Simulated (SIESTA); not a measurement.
LaO2 under changes of volume

One of the cells (17.348 Å³/atom); the others are scaled copies at fixed shape and fractional positions:

```
La O
1.0
     4.27820    0.00000    0.00000
     0.00000    3.90770    0.00000
    -1.09148    0.00000    6.22620
La O
2 4
Cartesian
  -0.0382 0.9769 4.9843
  3.2250 2.9308 1.2419
  2.1277 0.9769 6.0341
  1.0591 2.9308 0.1921
  3.0416 0.9769 2.8297
  0.1451 2.9308 3.3964
```

The cell comes from a database or a generator and needn't be the stable form of this composition.

```yaml
Program: SIESTA 5.4.2
Functional: PBEsol
Potentials_or_basis: PseudoDojo 0.4 standard (PBEsol files)
Basis: DZP (energy shift 0.003 Ry; two zetas on semicore shells)
Grid_cutoff: 800 Ry
Energy_shift: 0.003 Ry
k_mesh: 6 × 7 × 5
Occupations: fermi-dirac, width 0.05 eV
Spin: no spin polarisation
```

```tsv
volume (Å³/atom)	energy over the lowest point (meV/atom)	pressure (GPa)	largest force (eV/Å)
16.640	?	?	?
16.994	20.84	7.1	1.103
17.348	8.41	4.4	0.963
18.056	0.00	-0.3	0.700
18.410	3.02	-2.3	0.594
```

Task: What does the run at 16.640 Å³/atom give?

Result: Energy over the lowest point 39.60 meV/atom; pressure 10.1 GPa; largest force 1.252 eV/Å.

Worked out: A Birch-Murnaghan fit of order 2 (a polynomial in V^(-2/3)) to the other rows has its minimum at 18.00 Å³/atom with B0 = V·E''(V) = 109 GPa at fixed shape and positions, which overstates the stiffness. It gives 39.54 meV/atom at 16.640 Å³/atom, against the run's 39.60, and -dE/dV = 10.0 GPa, against 10.1.

Energies are extrapolated to zero smearing.

Caveats: the basis of atomic orbitals isn't converged, which shifts pressures, moduli and gaps; forces of over 1 eV/Å show positions far from the minimum, so gaps and moduli don't describe the material at rest (some runs).

Cost: 5 timed runs behind this (PBEsol single point; inputs of 6 atoms) needed 4.6 to 6.1 min of wall time each (median 5.5 min), on one thread of AMD EPYC 7R43 (Zen 3). Launch command of the longest: `siesta < LaO2.fdf > LaO2.out 2>&1`. The hosts were shared, so the times are rough.
